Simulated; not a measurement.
**LiCrS₂: all-electron results**

```yaml
crystal:
  lattice:
    - [3.45600, 0.00000, 0.00000]
    - [-1.72800, 2.99298, 0.00000]
    - [0.00000, 0.00000, 6.02000]
  atoms:
    - { symbol: Li, position: [0.00000, 0.00000, 0.50000] }
    - { symbol: Cr, position: [0.00000, 0.00000, 0.00000] }
    - { symbol: S, position: [0.33333, 0.66667, 0.22470] }
    - { symbol: S, position: [0.66667, 0.33333, 0.77530] }
```

Atom numbers follow the list: Li1, Cr2, S3, S4.

The cell is COD entry 4344371, as deposited and not checked against the literature; nothing was relaxed.

The magnetic state is the one reached from the start moments; no search over orders was made, so it needn't be the ground state.

Methods: DFT, PBE, all-electron LAPW, scalar-relativistic; DFT, PBE, PAW with the program's default frozen-core files, scalar-relativistic; DFT, PBE, all-electron PAW with datasets made for the crystal, scalar-relativistic.

For LAPW: a Γ-centred 14×14×7 k mesh, Fermi–Dirac smearing of 0.03 eV, basis error target 1 meV/atom, spin-polarised from start moments Cr2 3 μB. PAW takes a cutoff of 420 eV at this cell. The crystal-made all-electron datasets (AE datasets) take a cutoff of 280 eV at this cell. The runs share mesh, smearing and spin set-up. Values come from LAPW unless marked.

```yaml
Pressure_at_this_cell: 1.30 GPa
Band_gap: 0.66 eV, indirect from the line H (0.333, 0.333, 0.5)–A (0, 0, 0.5) to L (0.5, 0, 0.5)
Stress_xx_yy_zz_compression_positive: 2.16, 2.16, -0.41 GPa
Largest_force: 0.0041 Ry/bohr on S3
Moment_of_the_cell: 3.00 μB
Moments_in_the_spheres: Li1 0.01, Cr2 2.91, S3 -0.03 μB
Smallest_direct_gap_on_the_path: 1.18 eV
Löwdin_charges_with_0.19_e_of_the_cell_spilling_out_of_the_atomic_basis_so_their_sizes_and_signs_hang_on_that_basis: Li1 0.65, Cr2 0.69, S3 -0.57 e
Bader_charges_from_the_PAW_run: Li1 +0.88, Cr2 +1.29, S3 -1.09 e
Field_gradients_Vzz_crystal-made_datasets: Li1 -0.03 (η = 0.00), Cr2 0.91 (η = 0.00), S3 -0.96 (η = 0.00) in 10²¹ V/m²
Contact_hyperfine_fields_crystal-made_datasets: Li1 0.0, Cr2 -6.6, S3 -0.6 T, core polarisation included, positive along the moment of the spin-up electrons
Volume_per_atom: 15.57 Å³
```

Run times: 3 timed runs behind this (inputs of 4 atoms) needed 41 to 98 s of wall time each, on one thread (processor not recorded). The program was a development build.
